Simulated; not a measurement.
Crystal: Bi2S2O.

```xyz
10
Lattice="3.9541 0.0000 0.0000 0.0000 3.9541 0.0000 0.0000 0.0000 14.0506" Properties=species:S:1:pos:R:3 pbc="T T T"
Bi    0.0000    1.9771    5.7735
Bi    1.9771    0.0000    8.2771
Bi    1.9771    0.0000    1.8758
Bi    0.0000    1.9771   12.1748
S     1.9771    0.0000    4.3910
S     0.0000    1.9771    9.6596
S     0.0000    1.9771    1.4850
S     1.9771    0.0000   12.5656
O     1.9771    1.9771    7.0253
O     0.0000    0.0000    7.0253
```

The cell comes from a database or a generator and needn't be the stable form of this composition.

Program: an electronic-structure code. Alike in all runs: task band structure; potentials or basis built-in PAW; no spin polarisation; cell as given.

Problem. Order these runs on this cell by their pressure, lowest first.
A. level PBEsol; k mesh 7 × 7 × 2; cutoff (eV) 420; smearing fermi-dirac 0.05 eV; points for each segment of the path 10
B. level LDA; k mesh 6 × 6 × 2; cutoff (eV) 420; smearing fixed; level lda; run kind scf
C. level r2SCAN; k mesh 6 × 6 × 2; cutoff (eV) 500; smearing fixed; level r2scan; run kind scf

Solution. B (-3.5 GPa), A (-1.4 GPa), C (0.2 GPa).

Caveats: the PAW data sets come from PBE, with cores solved anew for the run's functional, which leaves a small shift of forces and pressure; this functional lacks dispersion, which binds the layers, so the pressure and a relaxed spacing across them are unreliable (some runs).

Not every run made on this cell is shown here.

Wall time of the runs with 10 atoms in the input: LDA band structure, 6.7 s on 2 threads of AMD EPYC 7R13 (Zen 3); r2SCAN band structure, 15 s on 2 threads of AMD EPYC 7R13 (Zen 3); PBEsol band structure, 20 s on 4 threads of Intel Xeon Platinum 8375C (Ice Lake). This isn't a like-for-like benchmark. The hosts were shared, so the times are rough. The program was a development build.
